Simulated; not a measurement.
ZnNi under changes of volume

One of the cells (12.300 Å³/atom); the others are scaled copies at fixed shape and fractional positions:

```
Zn Ni
1.0
     2.90830    0.00000    0.00000
     0.00000    2.90830    0.00000
     0.00000    0.00000    2.90830
Zn Ni
1 1
Direct
  0.50000 0.50000 0.50000
  0.00000 0.00000 0.00000
```

| Item | Value |
| --- | --- |
| Program | unnamed code |
| Functional | PBE |
| Potentials or basis | all-electron LAPW, scalar-relativistic |
| Cutoff | 326 eV (chosen from the basis error) |
| Basis error allowed | 0.0005 eV/atom |
| k mesh | 9 × 9 × 9 |
| Occupations | fermi-dirac, width 0.05 eV |
| Spin | collinear spin, ferromagnetic start |
| Starting moments | [0.0, 1.0] μB |

```tsv
volume (Å³/atom)	energy over the lowest point (meV/atom)	pressure (GPa)
11.562	11.69	7.4
11.808	3.21	3.7
12.054	0.00	0.5
12.300	1.47	-2.4
12.545	7.10	-4.9
12.791	16.41	-7.2
13.037	?	?
```

Problem. What does the run at 13.037 Å³/atom give?

Solution. Energy over the lowest point 29.00 meV/atom; pressure -9.2 GPa.

Worked out: A Birch-Murnaghan fit of order 3 (a polynomial in V^(-2/3)) to the other rows has its minimum at 12.09 Å³/atom with B0 = V·E''(V) = 147 GPa and B' = 4.8. It gives 29.02 meV/atom at 13.037 Å³/atom, against the run's 29.00, and -dE/dV = -9.2 GPa, against -9.2.

Energies are extrapolated to zero smearing.

Caveats: the starting moments weren't kept (some runs).

Run times: 7 timed runs behind this (PBE single point; inputs of 2 atoms) needed 6.7 to 7.3 s of wall time each (median 7.2 s), on 2 threads of AMD EPYC 9R45 (Zen 5). Launch command: `dft run input.yaml --threads 2 --pin off --max-ram 5120MiB --backend cpu --events-out ev --progress --plain --runs-dir out`. The hosts were shared, so the times are rough. The program was a development build.
